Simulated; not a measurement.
**SCF log, FeHO2**

The cell (8 atoms) is FeHO2 in the coordinates of a database entry, unrelaxed (space group Cmcm). Forces or pressure are large there, so the entry is far from the computed equilibrium and may be faulty or of a sample under other conditions, or the chosen U doesn't suit it. Source: COD entry 1011026, which need not be the ambient phase.

All numbers below come from a development build ahead of 0.2.0, DFT, PBE+U, PAW, plane waves, scalar-relativistic.

Input file:

```yaml
crystal:
  lattice:
    - [1.53, -6.255, 0.0]
    - [1.53, 6.255, 0.0]
    - [0.0, 0.0, 3.87]
  atoms:
    - { symbol: Fe, position: [0.322, 0.678, 0.75], spin: 4.0 }
    - { symbol: Fe, position: [0.678, 0.322, 0.25], spin: -4.0 }
    - { symbol: O, position: [0.718, 0.282, 0.75] }
    - { symbol: O, position: [0.282, 0.718, 0.25] }
    - { symbol: O, position: [0.925, 0.075, 0.75] }
    - { symbol: O, position: [0.075, 0.925, 0.25] }
    - { symbol: H, position: [0.0, 0.0, 0.0] }
    - { symbol: H, position: [0.0, 0.0, 0.5] }
magnetization:
  spin_polarized: true
hamiltonian:
  xc: pbe
  pseudopotentials: { kind: paw }
  hubbard: { sites: [{ species: Fe, l: d, u_eff: 4.1 }] }
basis:
  ecutwfc: 420
kpoints:
  mp_grid: { grid: [5, 5, 4] }
scf:
  occupations: { method: fermi_dirac, width: 0.05 }
output:
  forces: true
  stress: true
```

What the program printed (shortened):

```
basis.fft_grid_basis auto: the FFT boxes are laid along the combinations [[1, 1, 0], [0, 1, 0], [0, 0, 1]] of the cell's own vectors, 3.060, 6.439 and 3.870 Å long. The dense box has 24×45×27 points. Along the cell's own vectors, as sized, it would have 45×45×27, 1.88 times as many. [...]
Fe: projections on atomic orbitals take those of the free atom [Ne] 3s2 3p6 3d6 4s2, of charge +0.00 (hamiltonian.pseudopotentials.projection_atoms); the dataset's partial waves leave at most 1.1e-6 of an orbital's norm unspanned inside its sphere
O: projections on atomic orbitals take those of the free atom [He] 2s2 2p4, of charge +0.00 (hamiltonian.pseudopotentials.projection_atoms); the dataset's partial waves leave at most 1.9e-8 of an orbital's norm unspanned inside its sphere
H: projections on atomic orbitals take those of the free atom 1s1, of charge +0.00 (hamiltonian.pseudopotentials.projection_atoms); the dataset's partial waves leave at most 1.2e-11 of an orbital's norm unspanned inside its sphere
Pseudopotentials: kind: paw
Pseudopotential: Fe, paw, valence charge 16, recommended cutoff 420 eV (normal), Fe.paw
Pseudopotential: O, paw, valence charge 6, recommended cutoff 420 eV (normal), O.paw
Pseudopotential: H, paw, valence charge 1, recommended cutoff 420 eV (normal), H.paw
Functional definition: PBE
Crystal: 8 atoms, lattice volume = 74.073 Å³
Basis set: ecut = 420 eV, 1441 PW (Γ), FFT grids on a1+a2, a2, a3, exchange–correlation on 48×90×54 points (8 copies of the dense FFT grid, shifted against one another)
Bands: 41, of which v1, the nominal top of the filled ones, is band 29 counted from 1 (28 counted from 0)
Symmetry: 4 space group operations
Space group: Amm2 (ITA 38), of the structure as read, at distance tolerance 4.2e-5 Å
Magnetic group: BNS 63.460 (UNI 558), of the structure as read, at distance tolerance 4.2e-5 Å
k-points: 27 of 100 (time reversal used)
Non-local potential: Fe, projectors of the file, l = 0: 3, l = 1: 2, l = 2: 3, l = 3: 1
Non-local potential: O, projectors of the file, l = 0: 2, l = 1: 2, l = 2: 1
Non-local potential: H, projectors of the file, l = 0: 2, l = 1: 1
Initial density: superposition of atomic densities (chi_scale 0.1, normalization cell, long waves kept (reshape's long-wave potential 0.45 eV rms))
Starting moments: Σ|m| = 8 μB on 2 of 8 sites
Starting magnetic order: antiferromagnet; an inversion exchanges its spin sublattices: spin-degenerate at every k-point
Initial wavefunctions: pseudopotential atomic-orbital guess
Functional: x = pbe(κ = 0.804, μ = 0.2195149727645171), c = pbe(β = 0.06672455060314922)
SCF iter   1: F=—  HF=-11262.057513 eV  |F-HF|=—  |Δ(HF+E_count)|=         —  Δρ=2.09e-1 (↑2.09e-1 ↓2.09e-1)  dr2=1.30e2  dr2_m=6.95e0  M=0.000 μB ∫|m|=4.574 μB  β_m=0.30  ethr=3.10e-3  ⟨swp⟩=5.8  Hψ=8277  notcnv=0  defer=11
preconditioner: auto → Kerker (q_TF=auto, 2.619 Å⁻¹)  [metal: Δε(μ)=0.016 eV  Ē_g=13.713 eV  σ=0.050 eV  W_gap=0.08  n_scr=22 (ndim 8)  ℏωp=28.0 eV  f_vac=0.043  D(μ)=9.57/eV (n_scr^D=134)]
spin=Collinear: Kerker preconditioning applied to the charge; magnetization (m = ρ↑ − ρ↓) channel mixes plain (no charge-response kernel on spin).
SCF iter   2: F=—  HF=-11259.034711 eV  |F-HF|=—  |Δ(HF+E_count)|=    3.02e0  Δρ=1.17e-1 (↑1.17e-1 ↓1.17e-1)  dr2=1.68e1  dr2_m=4.40e0  M=0.000 μB ∫|m|=9.254 μB  β_m=1.00  ethr=3.10e-3  ⟨swp⟩=4.0  Hψ=5722  notcnv=0  defer=146
preconditioner: auto → Resta (q_TF=auto, 2.619 Å⁻¹)  ε∞=5.0  [insulator: Δε(μ)=1.310 eV  Ē_g=14.019 eV  σ=0.050 eV  W_gap=1.00  n_scr=22 (ndim 8)  ℏωp=28.0 eV  f_vac=0.025  D(μ)=0.00/eV (n_scr^D=0)  ε∞_Penn≈5.0]
spin=Collinear: Resta preconditioning applied to the charge; magnetization (m = ρ↑ − ρ↓) channel mixes plain (no charge-response kernel on spin).
SCF iter   3: F=—  HF=-11255.965431 eV  |F-HF|=—  |Δ(HF+E_count)|=    3.07e0  Δρ=4.65e-2 (↑4.65e-2 ↓4.65e-2)  dr2=5.53e0  dr2_m=8.33e-3  M=-0.000 μB ∫|m|=9.206 μB  β_m=0.30  ethr=3.10e-3  ⟨swp⟩=3.1  Hψ=4895  notcnv=0  defer=188
SCF iter   4: F=—  HF=-11256.264116 eV  |F-HF|=—  |Δ(HF+E_count)|=   2.99e-1  Δρ=2.29e-2 (↑2.29e-2 ↓2.29e-2)  dr2=7.35e-1  dr2_m=1.01e-1  M=-0.000 μB ∫|m|=8.756 μB  β_m=0.30  ethr=3.10e-3  ⟨swp⟩=3.1  Hψ=4887  notcnv=0  defer=196
SCF iter   5: F=—  HF=-11257.064425 eV  |F-HF|=—  |Δ(HF+E_count)|=   8.00e-1  Δρ=2.91e-2 (↑2.91e-2 ↓2.91e-2)  dr2=2.04e0  dr2_m=3.09e-2  M=0.000 μB ∫|m|=9.244 μB  β_m=1.00  ethr=1.27e-3  ⟨swp⟩=3.0  Hψ=5062  notcnv=0  defer=182
SCF iter   6: F=—  HF=-11256.982116 eV  |F-HF|=—  |Δ(HF+E_count)|=   8.23e-2  Δρ=1.61e-2 (↑1.61e-2 ↓1.61e-2)  dr2=6.87e-1  dr2_m=1.96e-3  M=0.000 μB ∫|m|=9.189 μB  β_m=0.30  ethr=1.27e-3  ⟨swp⟩=2.6  Hψ=3749  notcnv=0  defer=216
SCF iter   7: F=—  HF=-11257.011078 eV  |F-HF|=—  |Δ(HF+E_count)|=   2.90e-2  Δρ=4.79e-3 (↑4.78e-3 ↓4.79e-3)  dr2=1.26e-2  dr2_m=1.23e-2  M=-0.000 μB ∫|m|=9.068 μB  β_m=0.30  ethr=1.18e-3  ⟨swp⟩=2.4  Hψ=3420  notcnv=0  defer=220
SCF iter   8: F=—  HF=-11257.091161 eV  |F-HF|=—  |Δ(HF+E_count)|=   8.01e-2  Δρ=3.38e-3 (↑3.38e-3 ↓3.38e-3)  dr2=7.53e-3  dr2_m=5.77e-3  M=-0.000 μB ∫|m|=9.081 μB  β_m=0.30  ethr=2.18e-5  ⟨swp⟩=2.4  Hψ=4442  notcnv=0  defer=176
SCF iter   9: F=—  HF=-11257.136433 eV  |F-HF|=—  |Δ(HF+E_count)|=   4.53e-2  Δρ=2.84e-3 (↑2.84e-3 ↓2.84e-3)  dr2=1.94e-3  dr2_m=4.90e-3  M=0.000 μB ∫|m|=9.069 μB  β_m=0.30  ethr=1.30e-5  ⟨swp⟩=2.0  Hψ=4010  notcnv=0  defer=176
SCF iter  10: F=—  HF=-11257.158231 eV  |F-HF|=—  |Δ(HF+E_count)|=   2.18e-2  Δρ=2.21e-3 (↑2.20e-3 ↓2.21e-3)  dr2=2.06e-3  dr2_m=2.77e-3  M=-0.000 μB ∫|m|=9.071 μB  β_m=0.30  ethr=3.35e-6  ⟨swp⟩=2.0  Hψ=3760  notcnv=0  defer=176
Mixer restart at iter 10: flushing history
spin-set hold released at iteration 10 (site moments contracting): the magnetisation degrees of freedom join the quasi-Newton model from the next iteration; the mixer history was flushed
SCF iter  11: F=—  HF=-11257.169209 eV  |F-HF|=—  |Δ(HF+E_count)|=   1.10e-2  Δρ=1.43e-3 (↑1.43e-3 ↓1.43e-3)  dr2=3.08e-4  dr2_m=1.29e-3  M=-0.000 μB ∫|m|=9.081 μB  β_m=0.65  ethr=3.35e-6  ⟨swp⟩=2.0  Hψ=3868  notcnv=0  defer=176
SCF iter  12: F=—  HF=-11257.182622 eV  |F-HF|=—  |Δ(HF+E_count)|=   1.34e-2  Δρ=1.34e-3 (↑1.34e-3 ↓1.34e-3)  dr2=3.46e-3  dr2_m=2.16e-4  M=-0.000 μB ∫|m|=9.084 μB  β_m=0.53  ethr=5.30e-7  ⟨swp⟩=2.4  Hψ=3786  notcnv=0  defer=176
SCF iter  13: F=—  HF=-11257.182134 eV  |F-HF|=—  |Δ(HF+E_count)|=   4.88e-4  Δρ=2.66e-4 (↑2.66e-4 ↓2.66e-4)  dr2=1.61e-5  dr2_m=3.66e-5  M=-0.000 μB ∫|m|=9.096 μB  β_m=0.76  ethr=5.30e-7  ⟨swp⟩=2.0  Hψ=3870  notcnv=0  defer=176
SCF iter  14: F=—  HF=-11257.182209 eV  |F-HF|=—  |Δ(HF+E_count)|=   7.57e-5  Δρ=6.08e-5 (↑6.08e-5 ↓6.05e-5)  dr2=2.62e-6  dr2_m=1.63e-6  M=0.000 μB ∫|m|=9.097 μB  β_m=0.88  ethr=2.78e-8  ⟨swp⟩=2.0  Hψ=3840  notcnv=0  defer=182
SCF iter  15: F=—  HF=-11257.182214 eV  |F-HF|=—  |Δ(HF+E_count)|=   4.31e-6  Δρ=2.29e-5 (↑2.10e-5 ↓2.29e-5)  dr2=6.56e-7  dr2_m=1.07e-7  M=-0.000 μB ∫|m|=9.097 μB  β_m=0.85  ethr=4.52e-9  ⟨swp⟩=2.0  Hψ=3538  notcnv=0  defer=182
SCF iter  16: F=—  HF=-11257.182214 eV  |F-HF|=—  |Δ(HF+E_count)|=   4.93e-8  Δρ=9.91e-6 (↑9.91e-6 ↓8.55e-6)  dr2=1.99e-7  dr2_m=1.38e-8  M=0.000 μB ∫|m|=9.097 μB  β_m=0.87  ethr=1.13e-9  ⟨swp⟩=2.1  Hψ=3218  notcnv=0  defer=182
SCF iter  17: F=-11257.182214 eV  HF=-11257.182214 eV  |F-HF|=1.71e-8  |Δ(HF+E_count)|=   5.62e-8  Δρ=4.20e-6 (↑4.20e-6 ↓3.28e-6)  dr2=3.55e-8  dr2_m=1.08e-9  M=-0.000 μB ∫|m|=9.097 μB  ethr=1.72e-10  ⟨swp⟩=4.1  Hψ=6241  notcnv=0
SCF 1 converged in 17 iterations: F = -11257.182214 eV  dr2 = 3.55e-8
  greatest PAW one-centre occupation: 1.002 electrons in one spin orbital (limit 2), on the Fe atom at site 1 (counted from 0), in its partial waves of l = 1
SCF converged after 17 iterations
Magnetization: -0.0000 μB (29.0000 up, 29.0000 down)
Absolute magnetization: 9.1098 μB (∫|ρ↑−ρ↓|, with the PAW one-centre terms)
Spin contamination: 4.8753 ħ² per cell (⟨S²⟩ above its minimum at these occupations)
Per-site moments (μB) at R_I (Å): [(3.9206, 0.8244), (-3.9206, 0.8244), (0.0090, 0.8244), (-0.0090, 0.8244), (0.0993, 0.5559), (-0.0993, 0.5559), (6.8098e-8, 0.5559), (6.8098e-8, 0.5559)]
Free energy (F): -11257.182214 eV
Harris-Foulkes:  -11257.182214 eV  (|F-HF|=1.71e-8)
Internal energy: -11257.182213 eV  (E = F + TS)
E sigma→0 (E₀):  -11257.182214 eV
Entropy (-TS):   -0.000000 eV (-0.000 meV/atom)
Fermi energy:    8.676425 eV
--- Per-component energies (eV) ---
  E_band       = -861.273940
  E_kinetic    = 1392.735919
  E_local      = -8511.799113  (includes V_loc(G=0)·N_el)
  E_nonlocal   = 645.530083
  E_hartree    = 3529.454494
  E_xc         = -540.941981
  E_vxc        = -692.908280  (∫ρ·V_xc dr)
  E_hubbard    = 2.697728  (on-site DFT+U / exact-exchange correction)
  E_vhub       = -18.344478  (the Hubbard potential's part of the band-sum identity)
  E_paw        = -3364.880197  (= ΣΔE_a)
  E_vpaw       = -735.396821  (= ΣTr[D̂ρ^β])
  E_aug_tail   = 0.010267  (compensation charges beyond the density's cutoff)
  E_ewald      = -4409.989415
  E_smearing   = -0.000000  (= −TS)
  E_closure    = -0.000000  (closes the sum)
  Σ components = -11257.182214   (vs F -11257.182214, Δ=0.00e0)
--- Forces (eV/Å), atoms counted from 1 ---
  atom   1  Fe    -0.00000000    -0.51847873    -0.00000000
  atom   2  Fe     0.00000000     0.51848455     0.00000000
  atom   3  O      0.00000000     1.03641964     0.00000000
  atom   4  O     -0.00000000    -1.03641855     0.00000000
  atom   5  O     -0.00000000    -3.72014684     0.00000000
  atom   6  O      0.00000000     3.72014443    -0.00000000
  atom   7  H     -0.00000000    -0.00000321     0.00000613
  atom   8  H      0.00000000    -0.00000321    -0.00000613
  max |Σ_I F_I| component: 1.91e-6 eV/Å
--- Stress (GPa, compression-positive) ---
       12.583275       0.000000      -0.000000
        0.000000       2.168148       0.000000
       -0.000000       0.000000      -0.822798
  P = ⅓ Tr σ = 4.6429 GPa (46.429 kbar)
```

Among 16 converged runs of this cell from various starts and settings, this end is the lowest found.

The log names the space group Amm2, not the crystal's Cmcm, as the starting moments make like atoms unequal.

A static U favours moments and orbital order; the result depends on U and need not be the measured state.

The run took 12 s on 2 threads of x86-64 server CPU (shared host), peak memory 0.47 GiB.
